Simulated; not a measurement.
Write an ASE script for the program that does the following.

```yaml
Task: projected density of states
Functional: exchange-only PBE
Potentials_or_basis: as the typed override names
Cutoff: 1252 eV
Density_cutoff: 5007 eV
k_mesh: 8 × 8 × 8
Occupations: methfessel-paxton, width 0.025 eV
Spin: no spin polarisation
Driver: chain
```

The structure of ScCu lies in POSCAR:

```
ScCu
1.0
    3.2560000000      0.0000000000      0.0000000000
    0.0000000000      3.2560000000      0.0000000000
    0.0000000000      0.0000000000      3.2560000000
Cu Sc
1 1
Direct
    0.0000000000      0.0000000000      0.0000000000
    0.5000000000      0.5000000000      0.5000000000
```

The input as run:

run.py

```python
import json

import ase.io
import numpy as np

import dft as az

atoms = ase.io.read("POSCAR", format="vasp")

calculation = (
    az.Crystal.from_ase(atoms)
    .calculation()
    .accuracy("medium")
    .kpoints(8, 8, 8)
    .functional(exchange="pbe", correlation="none")
    .pseudopotentials(kind="nc")
    .scf(extra_bands=6)
    .occupations(method="methfessel_paxton", width=0.025)
    .eigensolver(kind="davidson")
    .density()
    .potential()
    .output_files(volumetric_format="npy")
    .electron_localization_function()
    .density_of_states(energy_step=0.05, projected=True, nscf_kmesh=(12, 12, 12))
    .forces()
    .stress()
    .band_table(publish=True)
)
outcome = calculation.run(threads=2, events_out="events.jsonl")

report = outcome.report
for line in open("events.jsonl"):
    event = json.loads(line)
    if event["event"] == "scf_iter":
        d = event["data"]
        print(f"SCF {d['iter']:3d}  HF = {d['harris_foulkes_ev']:.6f} eV  dr2 = {d['dr2_ev']:.2e} eV")
    elif event["event"] in ("relax_step", "md_step"):
        d = event["data"]
        print(f"{event['event']} {d['step']:3d}  E = {d['lagrangian_ev']:.6f} eV")
np.set_printoptions(precision=5, suppress=True, linewidth=110)
print("converged:", report["converged"], "after", report["n_iterations"], "iterations")
print(f"free energy {report['free_energy_ev']:.6f} eV, Fermi level {report['fermi_energy_ev']:.4f} eV")
for key in ("band_edges_ev", "magnetization_mub", "site_moments_mub", "site_moments_nc_mub", "forces_ev_ang",
                "stress_gpa", "kpoints_frac", "eigenvalues_ev"):
    if report.get(key) is not None:
        print(key, np.array(report[key]), sep="\n")
```

Potentials or basis: as the typed override names.

Command:

```sh
$ python run.py
```

It gave:

```json
{
  "Pressure": "11.3 GPa",
  "Band gap on the k mesh": "none (metal or under the smearing width)",
  "Density of states at the Fermi level": "1.21 states/eV per cell"
}
```

Caveat: the potentials were made for another functional, which shifts forces and pressure.

Run time: 11 s on 2 threads of Arm Neoverse V1, on a shared host, peak memory 0.59 GiB.
